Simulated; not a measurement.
The system is SnSeS.

```
CELL_PARAMETERS angstrom
3.76020 0.00000 0.00000
-1.88010 3.25643 0.00000
0.00000 0.00000 6.36403
ATOMIC_POSITIONS crystal
Sn 0.33333 0.66667 0.00765
Se 0.00000 0.00000 0.75771
S 0.66667 0.33333 0.23464
```

The cell comes from a database or a generator and needn't be the stable form of this composition.

Base run:

| Item | Value |
| --- | --- |
| Program | unnamed code |
| Functional | r2SCAN |
| Potentials or basis | all-electron LAPW, scalar-relativistic |
| Cutoff | 236 eV (chosen from the basis error) |
| Basis error allowed | 0.002 eV/atom |
| k mesh | 8 × 8 × 4 |
| Occupations | fermi-dirac, width 0.05 eV |
| Spin | no spin polarisation |

Its results: band gap on the k mesh 1.29 eV, indirect (least direct gap 1.75 eV); pressure -0.1 GPa; largest force 0.017 eV/Å.

Problem. The run is repeated on the same cell with these changes: functional from r2SCAN to PBE. What comes out?

Solution. Band gap on the k mesh 1.00 eV, indirect (least direct gap 1.41 eV); pressure 2.0 GPa; largest force 0.258 eV/Å.

r2SCAN gives the wider gap, since meta-GGAs in the generalised Kohn-Sham scheme recover part of the derivative discontinuity.

Caveats: spin-orbit coupling is left out, which moves the levels of the heavy elements; this functional lacks dispersion, which binds the layers, so the pressure and a relaxed spacing across them are unreliable (some runs).

Wall-clock times with 3 atoms in the input: PBE band structure, 26 s; r2SCAN band structure, 30 s. They ran on 2 threads of Arm Neoverse V1. Launch command: `dft run input.yaml --threads 2 --pin off --max-ram 6144MiB --backend cpu --events-out ev --progress --plain --runs-dir out`. This isn't a like-for-like benchmark. The hosts were shared, so the times are rough. The program was a development build.
